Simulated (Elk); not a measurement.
# MgCl$_{2}$: near-edge spectrum at the Cl L2,3 edge

```
Mg Cl
1.0
     1.79800    1.03808    5.86300
    -1.79800    1.03808    5.86300
     0.00000   -2.07615    5.86300
Mg Cl
1 2
Direct
  0.00000 0.00000 0.00000
  0.25000 0.25000 0.25000
  0.75000 0.75000 0.75000
```

Atoms are numbered in the order listed.

The cell is COD entry 9009129, as deposited and not checked against the literature; nothing was relaxed. Its inner coordinates are ideal values, not refined ones.

Method: DFT, PBE, all-electron APW+lo, Dirac cores, scalar-relativistic bands with second-variational spin-orbit coupling (Elk 11.2.3 with local patches).

The runs use a Γ-centred 9×9×9 k mesh, Fermi–Dirac smearing of 0.272 eV, R·Kmax = 8 on the mean sphere radius, lmax = 10, no spin polarisation; Elk's stock basis has no local orbital for empty d or f shells, so empty levels can lie too high; no run of a second program bears this one out, and levels, gaps and moments can depend on Elk's basis and start; second-variational spin–orbit splittings of p shells run somewhat low.

The Cl 2p shell is put among the bands by a local orbital, and Im ε is summed over dipole transitions between independent particles: no core hole and no many-body shifts, Lorentzian width 0.27 eV, then smoothed by a Gaussian of σ = 0.45 eV. The mean is that of the xx, yy and zz components. Energies count from the threshold (the core level to the lowest empty state), 188 eV on the Kohn–Sham scale; measured edges lie higher. Transitions from the deeper spin–orbit partner start 1.7 eV higher, and overlap the range shown. Heights depend on the basis. Peak positions grow less certain, by 1 to 2 eV, past some 12 eV over an onset, and fine ripples come from the finite k mesh.

Q: Where do the distinct peaks (prominence of 5 units or more within the range shown) of the orientation-averaged spectrum lie (height, with the largest as 100)?

A: 5.2 eV (91), 15.1 eV (100).

Q: Tabulate the spectrum, scaled to 100 at the maximum of the mean.

A: 
| E − threshold (eV) | mean | E ∥ x | E ∥ y | E ∥ z |
| --- | --- | --- | --- | --- |
| -1.4 | 3 | 3 | 3 | 3 |
| -0.7 | 4 | 4 | 4 | 4 |
| 0.0 | 8 | 8 | 8 | 8 |
| 0.7 | 19 | 18 | 18 | 19 |
| 1.5 | 38 | 38 | 38 | 39 |
| 2.2 | 54 | 54 | 54 | 55 |
| 2.9 | 69 | 70 | 70 | 68 |
| 3.6 | 73 | 73 | 73 | 72 |
| 4.3 | 78 | 77 | 77 | 79 |
| 5.1 | 90 | 89 | 89 | 93 |
| 5.8 | 86 | 84 | 84 | 88 |
| 6.5 | 78 | 78 | 78 | 78 |
| 7.2 | 78 | 78 | 78 | 79 |
| 8.0 | 75 | 75 | 75 | 75 |
| 8.7 | 69 | 69 | 69 | 67 |
| 9.4 | 68 | 69 | 69 | 67 |
| 10.1 | 69 | 69 | 69 | 70 |
| 10.8 | 73 | 72 | 72 | 74 |
| 11.6 | 71 | 71 | 71 | 71 |
| 12.3 | 76 | 77 | 77 | 76 |
| 13.0 | 77 | 79 | 79 | 74 |
| 13.7 | 81 | 82 | 82 | 78 |
| 14.5 | 94 | 95 | 95 | 92 |
| 15.2 | 100 | 99 | 99 | 102 |
| 15.9 | 93 | 92 | 92 | 95 |
| 16.6 | 88 | 88 | 88 | 88 |
| 17.3 | 82 | 82 | 82 | 83 |

The Elk run behind this (3 atoms in its input) took 10 min on one thread of Arm Neoverse V2. Command: `OMP_NUM_THREADS=1 elk`. The host was shared with other jobs, which can slow a run.
